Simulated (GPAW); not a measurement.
Runs of GPAW 26.7.0 on TaS2. Symmetry: P6_3/mmc, No. 194, hexagonal system. The conventional cell has a = 3.339 Å, b = 3.339 Å, c = 12.551 Å, α = 90.00°, β = 90.00°, γ = 120.00°. Around Ta (site symmetry -6m2) lie 6 S at 2.47 Å. Around S (site symmetry 3m) lie 3 Ta at 2.47 Å. The cell is a database's computed one.

```tsv
task	level	potentials or basis	spin	cell	optimizer	fmax	max steps	target pressure	band path	gap on the mesh (eV)	pressure (GPa)	relaxed volume (Å³/atom)	largest force (eV/Å)
relaxation of cell and atoms	SOGGA	PAW data sets generated in the run's folder for this functional, pw	off	relaxed	LBFGS	0.05 eV/Å	60	-	-	none	0.0	18.71	-
relaxation of cell and atoms	BP86	PAW data sets generated in the run's folder for this functional, pw	off	relaxed to 20 GPa	LBFGS	0.05 eV/Å	100	20 GPa	-	none	19.8	-	0.01
band structure	M06-L	GPAW PAW data sets (gpaw-data 1.2.1), pw	SOC, no magnetisation	as given	-	-	-	-	GMKGALHA,LM,KH	-	-0.6	-	0.47
band structure	revPBE	the program's PAW data sets (release 1.2.1) made for this functional, pw	SOC, no magnetisation	as given	-	-	-	-	GMKGALHA,LM,KH	-	(b)	-	0.39
relaxation of cell and atoms	RPBE+D4	the program's PAW data sets (release 1.2.1) made for this functional, pw	off	relaxed	BFGS	0.02 eV/Å	100	-	-	none	0.0	18.16	-
band structure	TASK	GPAW PAW data sets (gpaw-data 1.2.1), pw	SOC, no magnetisation	as given	-	-	-	-	GMKGALHA,LM,KH	-	(c)	-	0.05
band structure	revTPSS	GPAW PAW data sets (gpaw-data 1.2.1), pw	SOC, no magnetisation	as given	-	-	-	-	GMKGALHA,LM,KH	-	-0.3	-	(a)
relaxation of cell and atoms	revPBE	the program's PAW data sets (release 1.2.1) made for this functional, pw	off	relaxed	LBFGS	0.01 eV/Å	100	-	-	none	0.0	26.51	0.01
relaxation of cell and atoms	PBEsol+D4	PAW data sets generated in the run's folder for this functional, pw	off	relaxed	BFGS	0.02 eV/Å	40	-	-	none	-0.1	17.89	-
relaxation of cell and atoms	RPBE+D3(BJ)	the program's PAW data sets (release 1.2.1) made for this functional, pw	off	relaxed to 1 GPa	BFGS	0.01 eV/Å	60	1 GPa	-	none	1.0	-	-
band structure	LDA	PAW data sets generated in the run's folder for this functional, pw	off	as given	-	-	-	-	GMKGALHA,LM,KH	-	-5.5	-	0.23
relaxation of cell and atoms	OLYP	PAW data sets generated in the run's folder for this functional, pw	off	relaxed to 5 GPa	LBFGS	0.02 eV/Å	40	5 GPa	-	none	5.1	-	0.02
```

Alike in all rows: k mesh 6 × 6 × 2; cutoff (eV) 600; smearing fermi-dirac 0.05 eV; the mesh is coarse, so values aren't converged.

Question: Fill in the values left out.

Answer: (a) 0.30; (b) 3.7; (c) 6.4.

Caveats: all runs use coarse meshes; the real-space grid changes only in steps as the cell moves (some runs); spin-orbit coupling was added after a scalar SCF, so levels and gaps hold it while energy, forces, pressure and moments don't (some runs); this program's spin-orbit splittings come out too wide for heavy elements (some runs); the volume moved by over 15 % at a fixed basis, so the end points are rough (some runs); the PAW data sets were made with another functional, which shifts forces and pressure a little (some runs); this functional lacks dispersion, which binds the layers, so the pressure and a relaxed spacing across them are unreliable (some runs); this functional lacks dispersion, which binds the layers, so the pressure and a relaxed spacing across them are unreliable, and here the layers came unbound (some runs).

A k mesh can miss the band edges, and rows without SOC leave out spin-orbit coupling on Ta.

A gap of «none» marks a metal or a gap under the smearing width.

Runs at the PBE level aren't shown here.

Cost: 12 timed runs behind this (inputs of 6 atoms) took 65 s to 16 min of wall time each (median 6.2 min), on one thread of various AMD EPYC and Intel Xeon processors. Among them: LDA band structure, 65 s; revPBE band structure, 2 min; RPBE+D3(BJ) cell relaxation, 5.5 min; TASK band structure, 7.6 min; revTPSS band structure, 8.9 min; RPBE+D4 cell relaxation, 16 min. The times give a sense of scale, and aren't a controlled comparison. The hosts were shared with other jobs, which can slow a run.
